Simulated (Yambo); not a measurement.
# CdO (Monteponite) (Fm-3m) in Yambo: a series of runs

The runs below take CdO (Monteponite) through Hartree-Fock levels, G0W0 quasiparticle levels, with LDA.

Program: Yambo 5.3.0. These are calculated values, not measurements. Logs are shortened: lines on timing, memory, paths and dates and some standing lists are left out, and cuts for length are marked.

### Step 1. The crystal as given

The structure is cubic, space group Fm-3m (No. 225). The conventional cell has a = 4.699 Å, b = 4.699 Å, c = 4.699 Å, α = 90.00°, β = 90.00°, γ = 90.00°. Cd (site symmetry m-3m) is surrounded by 6 O at 2.35 Å. O (site symmetry m-3m) is surrounded by 6 Cd at 2.35 Å.

### Step 2. Hartree-Fock levels, LDA

File hf1.in:

```
rim_cut
HF_and_locXC
RandQpts= 1000000
RandGvec= 50 RL
EXXRLvcs= 102 Ry
VXCRLvcs= 102 Ry
% QPkrange
 1 | 1 | 11 | 16 |
 3 | 3 | 11 | 16 |
 8 | 8 | 11 | 16 |
%
```

File scf.in:

```
&CONTROL
  calculation = 'scf'
  prefix = 'pwscf'
  outdir = './tmp'
  pseudo_dir = './pseudo'
/
&SYSTEM
  ibrav = 0
  nat = 2
  ntyp = 2
  ecutwfc = 102
  nbnd = 20
  occupations = 'smearing'
  smearing = 'fd'
  degauss = 0.00367493
  force_symmorphic = .true.
/
&ELECTRONS
  conv_thr = 4d-10
  electron_maxstep = 120
  mixing_beta = 0.5
/
ATOMIC_SPECIES
Cd   112.4140 Cd.upf
O     15.9990 O.upf
CELL_PARAMETERS angstrom
   0.0000000000    2.3495000000    2.3495000000
   2.3495000000    0.0000000000    2.3495000000
   2.3495000000    2.3495000000    0.0000000000
ATOMIC_POSITIONS crystal
Cd     0.0000000000    0.0000000000    0.0000000000
O      0.5000000000    0.5000000000    0.5000000000
K_POINTS automatic
10 10 10 0 0 0
```

File nscf.in:

```
&CONTROL
  calculation = 'nscf'
  prefix = 'pwscf'
  outdir = './tmp'
  pseudo_dir = './pseudo'
/
&SYSTEM
  ibrav = 0
  nat = 2
  ntyp = 2
  ecutwfc = 102
  nbnd = 133
  occupations = 'smearing'
  smearing = 'fd'
  degauss = 0.00367493
  force_symmorphic = .true.
/
&ELECTRONS
  conv_thr = 1d-08
  diago_full_acc = .true.
  diago_thr_init = 1d-06
/
ATOMIC_SPECIES
Cd   112.4140 Cd.upf
O     15.9990 O.upf
CELL_PARAMETERS angstrom
   0.0000000000    2.3495000000    2.3495000000
   2.3495000000    0.0000000000    2.3495000000
   2.3495000000    2.3495000000    0.0000000000
ATOMIC_POSITIONS crystal
Cd     0.0000000000    0.0000000000    0.0000000000
O      0.5000000000    0.5000000000    0.5000000000
K_POINTS automatic
4 4 4 0 0 0
```

Potentials or basis: PseudoDojo 0.4.1 SR LDA stringent.

On the command line:

```sh
$ OMP_NUM_THREADS=1 pw.x -in scf.in > scf.out
$ OMP_NUM_THREADS=1 pw.x -in nscf.in > nscf.out
$ cd tmp/pwscf.save; p2y; mv SAVE ../..; cd ../..
$ OMP_NUM_THREADS=1 yambo
$ mkdir -p hf1; ln -s $PWD/g0w00/ndb.RIM hf1/
$ OMP_NUM_THREADS=1 yambo -F hf1.in -J hf1 -C hf1_out
```

Yambo's report:

```text
[... sections 02.01 to 02.04 as in the set-up run ...]

  [02.05] Energies & Occupations
  ==============================

  [X] === General ===
  [X] Electronic Temperature                        :  0.258606E-1   300.100    [eV K]
  [X] Bosonic    Temperature                        :  0.258606E-1   300.100    [eV K]
  [X] Finite Temperature mode                       : yes
  [X] El. density                                   :  0.10023E+25 [cm-3]
  [X] Fermi Level                                   :  12.46880 [eV]

  [X] === Gaps and Widths ===
  [X] Conduction Band Min                           :  12.46880 [eV]
  [X] Valence Band Max                              :  12.46880 [eV]
  [X] Filled Bands                                  :  11
  [X] Metallic Bands                                :  12  14
  [X] Empty Bands                                   :   15  133

  [X] === Metallic Characters ===
  [X] N of el / N of met el                         :  26.00000   4.18839
  [X] Average metallic occ.                         :  0.349033

  [WARNING] [X] Metallic system

 [03] Transferred momenta grid and indexing
 ==========================================

 IBZ Q-points                                      :   8
 BZ  Q-points                                      :   64

 K/Q-points units:
 rlu = crystal or reduced units; cc = cartesian coordinates; iku = interal k-units

 Q [1]          [rlu]:  0.000000  0.000000  0.000000
 Q [2]          [rlu]: -0.27749E-17 -0.27749E-17  0.25000
 Q [3]          [rlu]:  0.55498E-17  0.55498E-17 -0.50000
 Q [4]          [rlu]:  0.18347E-16  0.25000      0.25000
 Q [5]          [rlu]: -0.62180E-16  0.25000      0.50000
 Q [6]          [rlu]:  0.55498E-17  0.25000     -0.25000
 Q [7]          [rlu]: -0.36693E-16 -0.50000     -0.50000
 Q [8]          [rlu]:  0.250000 -0.500000 -0.250000

 [04] Coloumb potential Random Integration (RIM)
 ===============================================

 Summary of Coulomb integrals for non-metallic bands |Q|[au] RIM/Bare

 Q [1] 0.100000E-4 0.995998 * Q [2] 0.306391 1.064319
 Q [4] 0.353790 1.063169 * Q [6] 0.500335 1.026442
 Q [5] 0.586694 1.018967 * Q [3] 0.612782 1.017314
 Q [7] 0.707580 1.014132 * Q [8] 0.791099 1.010997

 [05] Local Exchange-Correlation + Non-Local Fock
 ================================================

 [VXC] Plane waves :  3119
 [EXS] Plane waves :  3119

 QP @ state[ 1 ] K range:  1  1
 QP @ state[ 1 ] b range:  11  16
 QP @ state[ 2 ] K range:  3  3
 QP @ state[ 2 ] b range:  11  16
 QP @ state[ 3 ] K range:   8   8
 QP @ state[ 3 ] b range:  11  16

 [WF-HF/Rho loader] Normalization (few states)  min/max  :  0.16387E-16   1.0000

 [xc] Functional : Slater exchange(X)+Perdew & Wang(C)
 [xc] LIBXC used to calculate xc functional
  PP Number of Atomic Species                      :  2
  NLCC RL compoments                               :  24309
  PP Number of Atomic Species                      :  2
  NLCC RL compoments                               :  24309
 [WR./hf1//ndb.HF_and_locXC]-----------------------------------------------------
  Brillouin Zone Q/K grids (IBZ/BZ)                :    8   64    8   64
  RL vectors                                       :   3839 [WF]
  Fragmentation                                    : no
  Electronic Temperature                           :  300.1000 [K]
  Bosonic    Temperature                           :  300.1000 [K]
  Green`s function   wavefunctions                 : Slater exchange(X)+Perdew & Wang(C)
  Total number of QP states                        :  18
  Exchange RL vectors                              :  3119
  Exchange summation bands                         :  14
  RIM RL components                                :   51
  RIM random points                                :  1000000

 [xc] E_xc :  -18.53770 [Ha]
      E_xc :  -37.07540 [Ry]

  Local XC kind (lXC) : Slater exchange(X)+Perdew & Wang(C)
  Non-Local XC kind (nlXC) : Hartree-Fock

  Corrections @ K [1] :  [eV]
 <11|nlXC|11> = -24.17043  0.68332E-17 <11|lXC|11> = -19.18048  0.37763E-15
 <12|nlXC|12> = -24.17043 -0.99569E-17 <12|lXC|12> = -19.18048  0.37764E-15
 <13|nlXC|13> = -24.17042 -0.11801E-16 <13|lXC|13> = -19.18048  0.18883E-15
 <14|nlXC|14> = -13.37048 -0.31042E-17 <14|lXC|14> = -14.19621 -0.37720E-15
 <15|nlXC|15> = -2.450779 -0.16197E-18 <15|lXC|15> = -8.638030  0.34749E-20
 <16|nlXC|16> = -6.848359  0.20365E-17 <16|lXC|16> = -13.25729  0.48348E-18

  Corrections @ K [3] :  [eV]
 <11|nlXC|11> = -26.55364  0.18149E-16 <11|lXC|11> = -20.66411 -0.65653E-16
 <12|nlXC|12> = -26.65928 -0.11690E-16 <12|lXC|12> = -22.01520  0.28330E-15
 <13|nlXC|13> = -26.65927  0.65592E-17 <13|lXC|13> = -22.01520  0.11801E-15
 <14|nlXC|14> = -6.892378 -0.23149E-17 <14|lXC|14> = -11.78733 -0.27408E-20
 <15|nlXC|15> = -11.88135 -0.32296E-17 <15|lXC|15> = -18.32637 -0.26629E-16
 <16|nlXC|16> = -5.755772 -0.46727E-18 <16|lXC|16> = -12.30721  0.50106E-16

  Corrections @ K [8] :  [eV]
 <11|nlXC|11> = -23.83619 -0.18673E-16 <11|lXC|11> = -18.33845  0.28325E-15
 <12|nlXC|12> = -23.83617 -0.95119E-17 <12|lXC|12> = -18.33845 -0.94588E-16
 <13|nlXC|13> = -24.31284  0.21846E-16 <13|lXC|13> = -19.51932 -0.11805E-15
 <14|nlXC|14> = -10.66344 -0.39406E-18 <14|lXC|14> = -16.58646  0.14140E-15
 <15|nlXC|15> = -8.961042 -0.12864E-17 <15|lXC|15> = -14.99846  0.25959E-15
 <16|nlXC|16> = -8.961055  0.30083E-17 <16|lXC|16> = -14.99846  0.47233E-16

  [05.01] Hartree-Fock occupations report
  =======================================

  [Hartree-Fock] === General ===
  [Hartree-Fock] Electronic Temperature             :  0.258606E-1   300.100    [eV K]
  [Hartree-Fock] Bosonic    Temperature             :  0.258606E-1   300.100    [eV K]
  [Hartree-Fock] Finite Temperature mode            : yes
  [Hartree-Fock] El. density                        :  0.10023E+25 [cm-3]
  [Hartree-Fock] Fermi Level                        :  12.46880 [eV]

  [Hartree-Fock] === Gaps and Widths ===
  [Hartree-Fock] Conduction Band Min                :  12.46880 [eV]
  [Hartree-Fock] Valence Band Max                   :  12.46880 [eV]
  [Hartree-Fock] Filled Bands                       :  11
  [Hartree-Fock] Metallic Bands                     :  12  14
  [Hartree-Fock] Empty Bands                        :   15  133

  [Hartree-Fock] === Metallic Characters ===
  [Hartree-Fock] N of el / N of met el              :  26.00000   4.18839
  [Hartree-Fock] Average metallic occ.              :  0.349033

  [WARNING] [Hartree-Fock] Metallic system
```

It took 95 s on 1 thread of Arm Neoverse V1, shared host; peak memory 0.26 GiB.

Results:

| Item | Value |
| --- | --- |
| Band gap on the k mesh, mean-field level | none (metal or under the smearing width) |

Quasiparticle terms (eV):
| k point | band | Kohn-Sham level | Vxc | Σx | Σc | Z | result |
| --- | --- | --- | --- | --- | --- | --- | --- |
| (0.000, 0.000, 0.000) | 11 | -1.45 | -19.18 | -24.17 | - | - | -6.44 |
| (0.000, 0.000, 0.000) | 12 | -1.45 | -19.18 | -24.17 | - | - | -6.44 |
| (0.000, 0.000, 0.000) | 13 | -1.45 | -19.18 | -24.17 | - | - | -6.44 |
| (0.000, 0.000, 0.000) | 14 | -0.56 | -14.20 | -13.37 | - | - | 0.27 |
| (0.000, 0.000, 0.000) | 15 | 14.42 | -8.64 | -2.45 | - | - | 20.61 |
| (0.000, 0.000, 0.000) | 16 | 16.85 | -13.26 | -6.85 | - | - | 23.26 |
| (0.000, 0.000, -0.500) | 11 | -3.89 | -20.66 | -26.55 | - | - | -9.78 |
| (0.000, 0.000, -0.500) | 12 | -0.05 | -22.02 | -26.66 | - | - | -4.70 |
| (0.000, 0.000, -0.500) | 13 | -0.05 | -22.02 | -26.66 | - | - | -4.70 |
| (0.000, 0.000, -0.500) | 14 | 4.24 | -11.79 | -6.89 | - | - | 9.13 |
| (0.000, 0.000, -0.500) | 15 | 7.09 | -18.33 | -11.88 | - | - | 13.53 |
| (0.000, 0.000, -0.500) | 16 | 11.59 | -12.31 | -5.76 | - | - | 18.14 |
| (0.250, -0.500, -0.250) | 11 | -3.10 | -18.34 | -23.84 | - | - | -8.59 |
| (0.250, -0.500, -0.250) | 12 | -3.10 | -18.34 | -23.84 | - | - | -8.59 |
| (0.250, -0.500, -0.250) | 13 | -1.98 | -19.52 | -24.31 | - | - | -6.77 |
| (0.250, -0.500, -0.250) | 14 | 5.73 | -16.59 | -10.66 | - | - | 11.66 |
| (0.250, -0.500, -0.250) | 15 | 8.71 | -15.00 | -8.96 | - | - | 14.74 |
| (0.250, -0.500, -0.250) | 16 | 8.71 | -15.00 | -8.96 | - | - | 14.74 |

Caveat: the k mesh is coarse (spacing up to 0.58 Å⁻¹), so the values aren't converged; the ground state has no gap, which makes the many-body step unreliable; this crystal is a semiconductor, whose small gap the functional closes, so the metal is an error of the method.

(Continued in part 2 of 2.)
